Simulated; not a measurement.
Why doesn't this Cu calculation finish?

System: Cu, a measured crystal structure (space group Fm-3m); the cell holds 1 atom. Source: COD entry 4313207; the sample's temperature and pressure aren't taken into account, and it need not be the stable phase.

Level of theory: DFT, PBE, PAW, plane waves, scalar-relativistic.

```yaml
crystal:
  lattice:
    - [0.0, 1.79564, 1.79564]
    - [1.79564, 0.0, 1.79564]
    - [1.79564, 1.79564, 0.0]
  atoms:
    - { symbol: Cu, position: [0.0, 0.0, 0.0] }
hamiltonian:
  xc: pbe
  pseudopotentials: { kind: paw }
basis:
  ecutwfc: 420
kpoints:
  mp_grid: { grid: [13, 13, 13] }
scf:
  occupations: { method: fermi_dirac, width: 0.1 }
  lower_state_search: "off"
  algorithm: density_mixing
  max_iter: 50
  mixing: { algorithm: anderson, ndim: 1, beta: 0.7, preconditioner: kerker }
output:
  forces: true
  stress: true
```

The starting density is a sum of atomic densities corrected by a trained network, so it is already close to self-consistency.

Command:
```sh
dft run input.yaml --threads 2 --pin off --max-ram 5120MiB --backend cpu --events-out ev --progress --plain --runs-dir out
```

Wall time and machine: 9.5 s on 2 threads of Intel(R) Xeon(R) Processor @ 2.50GHz (Skylake/Cascade Lake), with other jobs on the host, peak memory 0.26 GiB.

```
SCF iter   1: F=—  HF=-6625.174706 eV  |F-HF|=—  |Δ(HF+E_count)|=         —  Δρ=7.44e-4  dr2=1.50e-5  ethr=1.77e-3  ⟨swp⟩=5.2  Hψ=5881  notcnv=0
SCF iter   2: F=—  HF=-6625.174837 eV  |F-HF|=—  |Δ(HF+E_count)|=   1.31e-4  Δρ=3.84e-4  dr2=7.66e-6  ethr=7.89e-8  ⟨swp⟩=3.1  Hψ=3042  notcnv=0
SCF iter   3: F=—  HF=-6625.174844 eV  |F-HF|=—  |Δ(HF+E_count)|=   7.74e-6  Δρ=3.33e-4  dr2=5.14e-6  ethr=4.03e-8  ⟨swp⟩=2.0  Hψ=1640  notcnv=0
SCF iter   4: F=—  HF=-6625.174848 eV  |F-HF|=—  |Δ(HF+E_count)|=   3.10e-6  Δρ=3.93e-4  dr2=9.66e-6  ethr=2.71e-8  ⟨swp⟩=2.0  Hψ=1984  notcnv=0
SCF iter   5: F=—  HF=-6625.174851 eV  |F-HF|=—  |Δ(HF+E_count)|=   3.81e-6  Δρ=6.00e-4  dr2=2.03e-5  ethr=2.71e-8  ⟨swp⟩=2.0  Hψ=1983  notcnv=0
SCF iter   6: F=—  HF=-6625.174859 eV  |F-HF|=—  |Δ(HF+E_count)|=   7.85e-6  Δρ=8.42e-4  dr2=4.13e-5  ethr=2.71e-8  ⟨swp⟩=2.1  Hψ=1999  notcnv=0
SCF iter   7: F=—  HF=-6625.174875 eV  |F-HF|=—  |Δ(HF+E_count)|=   1.62e-5  Δρ=1.23e-3  dr2=8.76e-5  ethr=2.71e-8  ⟨swp⟩=2.5  Hψ=2125  notcnv=0
[... 36 iterations left out ...]
SCF iter  44: F=—  HF=-6673.535253 eV  |F-HF|=—  |Δ(HF+E_count)|=    1.21e1  Δρ=1.13e0  dr2=6.93e1  ethr=2.71e-8  ⟨swp⟩=7.3  Hψ=7585  notcnv=0  defer=1
SCF iter  45: F=—  HF=-6661.449528 eV  |F-HF|=—  |Δ(HF+E_count)|=    1.21e1  Δρ=1.13e0  dr2=6.93e1  ethr=2.71e-8  ⟨swp⟩=8.6  Hψ=8496  notcnv=0  defer=16
SCF iter  46: F=—  HF=-6673.536409 eV  |F-HF|=—  |Δ(HF+E_count)|=    1.21e1  Δρ=1.13e0  dr2=6.93e1  ethr=2.71e-8  ⟨swp⟩=7.3  Hψ=7520  notcnv=0  defer=1
SCF iter  47: F=—  HF=-6661.449844 eV  |F-HF|=—  |Δ(HF+E_count)|=    1.21e1  Δρ=1.13e0  dr2=6.93e1  ethr=2.71e-8  ⟨swp⟩=8.5  Hψ=8464  notcnv=0  defer=15
SCF iter  48: F=—  HF=-6673.536624 eV  |F-HF|=—  |Δ(HF+E_count)|=    1.21e1  Δρ=1.13e0  dr2=6.93e1  ethr=2.71e-8  ⟨swp⟩=1.2  Hψ=8995  notcnv=0
SCF iter  49: F=—  HF=-6661.449841 eV  |F-HF|=—  |Δ(HF+E_count)|=    1.21e1  Δρ=1.13e0  dr2=6.93e1  ethr=2.71e-8  ⟨swp⟩=6.0  Hψ=14297  notcnv=0
SCF iter  50: F=—  HF=-6673.536422 eV  |F-HF|=—  |Δ(HF+E_count)|=    1.21e1  Δρ=1.13e0  dr2=6.93e1  ethr=2.71e-8  ⟨swp⟩=1.3  Hψ=9188  notcnv=0
did not converge after 50 iterations: onsite_residual = 8.17e1 (threshold 1.00e-7), under the density mixer `anderson` [...]
```

Q: Diagnose the failure and say what to change.

A: The run falls into a cycle of 2 steps and the residual stays around 7e+01 eV: the energy estimate swings by 12 eV, as each step overshoots and the next one undoes it. The test that isn't met at the end is that of the on-site occupations (PAW one-centre and Hubbard) (residual 8.17e1 eV). The setting at fault is “linear mixing, β 0.7, Kerker”: with the default settings (MSR1 mixing, preconditioner none) the same cell converges in 6 iterations, with no gap on the k-mesh. Simple mixing is stable only while β stays under 2 divided by the largest eigenvalue of the (preconditioned) dielectric matrix; here it overshoots. Changes that cure it: β lowered to 0.175 (22 iterations); a switch to direct minimisation allowed after 20 iterations, with a limit of 50 (26 iterations); mixing history raised to 8 (5 iterations). No help: preconditioner removed (cycles, last residual 4e+02 eV).
